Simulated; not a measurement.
# GdIn3 (Pm-3m): majority and minority states

```xyz
4
Lattice="4.6393 0.0000 0.0000 0.0000 4.6393 0.0000 0.0000 0.0000 4.6393" Properties=species:S:1:pos:R:3 pbc="T T T"
Gd    0.0000    0.0000    0.0000
In    2.3197    0.0000    2.3197
In    0.0000    2.3197    2.3197
In    2.3197    2.3197    0.0000
```

The source of the geometry is a structure from the Materials Project; atoms and cell stay fixed.

Functional, mesh and filling: PBE, 6×6×6 k mesh, Fermi–Dirac smearing of 0.05 eV. LAPW is all-electron LAPW. Site moments are integrated in spheres about the atoms. Start moments (μB): Gd1 -7.

Task: Give the density of states by spin, smoothed by a Gaussian of 0.15 eV.

Result: 
```csv
E − E_F (eV),majority (states/eV/cell),minority (states/eV/cell)
-7.00,0.48,0.50
-6.70,0.41,0.42
-6.40,0.37,0.35
-6.10,0.38,0.34
-5.80,0.55,0.46
-5.50,0.83,0.70
-5.20,1.10,0.92
-4.90,3.32,0.88
-4.60,17.16,0.91
-4.30,4.60,0.62
-4.00,0.74,0.51
-3.70,0.57,0.49
-3.40,0.51,0.47
-3.10,0.42,0.36
-2.80,0.55,0.46
-2.50,0.86,0.76
-2.20,0.80,0.80
-1.90,0.93,0.75
-1.60,1.39,1.10
-1.30,1.84,1.60
-1.00,1.23,1.54
-0.70,0.88,1.17
-0.40,1.06,1.44
-0.10,0.92,1.18
0.20,0.43,2.60
0.50,0.73,12.72
0.80,1.09,7.51
1.10,1.09,1.67
1.40,1.28,1.21
1.70,1.23,1.10
2.00,1.48,1.25
2.30,1.91,1.23
2.60,1.86,1.35
2.90,2.43,1.78
3.20,1.66,1.95
3.50,0.97,2.20
3.80,1.49,1.71
4.10,1.62,1.23
4.40,1.14,1.86
```
Site moments (μB): Gd1 -7.05, In2 0.02, In3 0.02, In4 0.02. Cell moment -7.02 μB.

Löwdin populations of d and f shells (filled inner shells left out):

```
 shell    up  down
Gd1 5d  1.06  1.32
Gd1 4f  0.14  6.99
```

Without U a semilocal functional puts the f levels too near the Fermi level, which can change moments and the order of magnetic states; site and cell moments are spin moments. Spin–orbit coupling is left out although heavy atoms are present. With open f shells a run can end in a state that isn't the lowest. These are results for the start and cell typed. The real compound can order otherwise, in a larger cell, or not at all, since semilocal functionals without spin fluctuations often overstate magnetism; near a collapse of the moment, mesh and smearing move it by tens of per cent.

The run behind this (4 atoms in its input) needed 11 s of wall time on 2 threads of AMD EPYC 9R45 (Zen 5), with a peak memory of 0.73 GiB. Launch command: `dft run input.yaml --threads 2 --pin off --max-ram 6144MiB --backend cpu --events-out ev --progress --plain --runs-dir out`. The host was shared, so the time is rough. The program was a development build.
